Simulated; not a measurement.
## Choice of functional: NbRu

```
Nb Ru
1.0
     3.18400    0.00000    0.00000
     0.00000    3.18400    0.00000
     0.00000    0.00000    3.18400
Nb Ru
1 1
Direct
  0.00000 0.00000 0.00000
  0.50000 0.50000 0.50000
```

Atom numbers follow the list: Nb1, Ru2.

The cell is COD entry 1523398, as deposited and not checked against the literature; nothing was relaxed.

Spin polarisation is left out, and whether a magnetic state lies lower isn't shown here.

One fixed cell is solved with several functionals by LAPW (all electrons), scalar-relativistically. A positive pressure means that the functional wants a larger cell.

Numerical set-up: a Γ-centred 11×11×11 k mesh, Fermi–Dirac smearing of 0.03 eV, basis error target 0.25 meV/atom, no spin polarisation.

(1) Order the settings by the pressure that they give at this fixed cell, lowest first.
A. PBEsol
B. PBE
C. r²SCAN
D. LDA

Answers

(1) D (-14.43 GPa), A (-9.95 GPa), C (-5.66 GPa), B (-2.40 GPa).

Timing: 4 timed runs behind this (inputs of 2 atoms) took 25 to 43 s of wall time each, on one thread of Arm Neoverse V2 (where recorded). Some hosts were shared, and the program was a development build.
